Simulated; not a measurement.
# A series in volume per atom on CdAu

Results calculated with an electronic-structure code, not measured. Periodic Kohn-Sham DFT of a crystal at fixed atoms; pressure and stress are positive in compression; the energy is the free energy less that of spherical unpolarised free atoms; site moments are those in the method's own spheres, positive along +z.

Cell of the first row (space group Pm-3m, No. 221):
```
cell vectors (Å)
   3.2949     0.0000     0.0000
   0.0000     3.2949     0.0000
   0.0000     0.0000     3.2949
atoms (fractions of the cell vectors)
Cd  0.50000  0.50000  0.50000
Au  0.00000  0.00000  0.00000
```

Settings of every row: method all-electron LAPW; functional PBE; relativity scalar; k mesh 10x10x10; filling fermi-dirac; smearing width 0.03 eV; basis error target 0.5 meV/atom; nucleus gaussian.

Atom start moment: 0 on all atoms.

Limits: no spin-orbit coupling on heavy atoms; the cell was measured well above room temperature.

| row | volume per atom (Å³) | pressure (GPa) | energy less free atoms (eV/atom) |
| --- | --- | --- | --- |
| 1 | 17.885 | ? | ? |
| 2 | 18.257 | 6.831 | -2.1396 |
| 3 | 18.63 | 4.354 | -2.1525 |
| 4 | 19.002 | 2.174 | -2.1601 |
| 5 | 19.375 | 0.246 | -2.1628 |

Question: what pressure and energy less free atoms should row 1 give?

Worked fit of pressure. Take u = (V_r/V)^(2/3) − 1 with V_r = 18.816 Å³ an atom, which is twice the finite (Eulerian) strain; such expansions in the strain, on which the Birch-Murnaghan equation of state is built, carry the rest volume and the bulk modulus. The shown rows have u = 0.02031, 0.00664, -0.00654, -0.01933. Least squares give pressure = 3.2306 + 165.534 × u + 576.89 × u² GPa; a straight line predicts inner rows, each left out in turn, worse (root mean square 0.14 against 0.0028 GPa). The rows lie off it by 0.000, -0.001, 0.001, 0.000. The withheld row has u = 0.03441, so the fit gives 3.2306 + 165.534 × (0.03441) + 576.89 × (0.03441)² = 9.610 GPa.

The calculation gave 9.655 GPa. The fit lies 0.045 GPa (0.48 % of the column's range) below it; its largest miss of a shown row is 0.001 GPa. This row lies beyond the range of the fit.

Worked fit of energy less free atoms. Take u = (V_r/V)^(2/3) − 1 with V_r = 18.816 Å³ an atom, which is twice the finite (Eulerian) strain; such expansions in the strain, on which the Birch-Murnaghan equation of state is built, carry the rest volume and the bulk modulus. The shown rows have u = 0.02031, 0.00664, -0.00654, -0.01933. Least squares give energy less free atoms = −2.15693 + 0.572 × u + 13.864 × u² eV/atom; a straight line predicts inner rows, each left out in turn, worse (root mean square 0.0035 against 4.7e-05 eV/atom). All shown rows lie on it to the printed digit. The withheld row has u = 0.03441, so the fit gives −2.15693 + 0.572 × (0.03441) + 13.864 × (0.03441)² = -2.1208 eV/atom.

The calculation gave -2.1205 eV/atom. The fit lies 0.0003 eV/atom (0.71 % of the column's range) below it; its largest miss of a shown row is 0.0000 eV/atom. This row lies beyond the range of the fit.

Cost: 5 timed runs behind this (inputs of 2 atoms) needed 6.4 to 8.8 s of wall time each (median 6.5 s), on one thread (processor not recorded). The program was a development build.
